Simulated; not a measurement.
# LDA, PBE, PBEsol and r²SCAN on BaO

```
Ba O
1.0
     0.00000    2.75000    2.75000
     2.75000    0.00000    2.75000
     2.75000    2.75000    0.00000
Ba O
1 1
Direct
  0.00000 0.00000 0.00000
  0.50000 0.50000 0.50000
```

Atoms are numbered in the order listed.

The cell is COD entry 5910030, as deposited and not checked against the literature; nothing was relaxed. It differs from other determinations.

No spin–orbit coupling, which matters for the heavy atoms here.

One fixed cell is solved with several functionals by LAPW (all electrons), scalar-relativistically. A positive pressure means that the functional wants a larger cell.

Sampling and basis: a Γ-centred 9×9×9 k mesh, Fermi–Dirac smearing of 0.02 eV, basis error target 1 meV/atom, no spin polarisation.

```
setting  P (GPa)  gap over the k mesh and a high-symmetry path (eV)  lowest level at Γ above −25 eV, from the valence-band top or, without a gap, the Fermi level (eV)
    PBE     3.03                                               1.97                                                                                             -15.08
    LDA    -2.85                                               1.83                                                                                             -14.77
 PBEsol        ?                                               1.86                                                                                             -14.99
 r²SCAN        ?                                               2.29                                                                                             -16.05
```

Problem. Fill in "P (GPa)" for the row "PBEsol".

Solution. -0.41.

Problem. Fill in "P (GPa)" for the row "r²SCAN".

Solution. 1.92.

Cost: 4 timed runs behind this (inputs of 2 atoms) took 10 to 21 s of wall time each, on one thread (processor not recorded). The program was a development build.
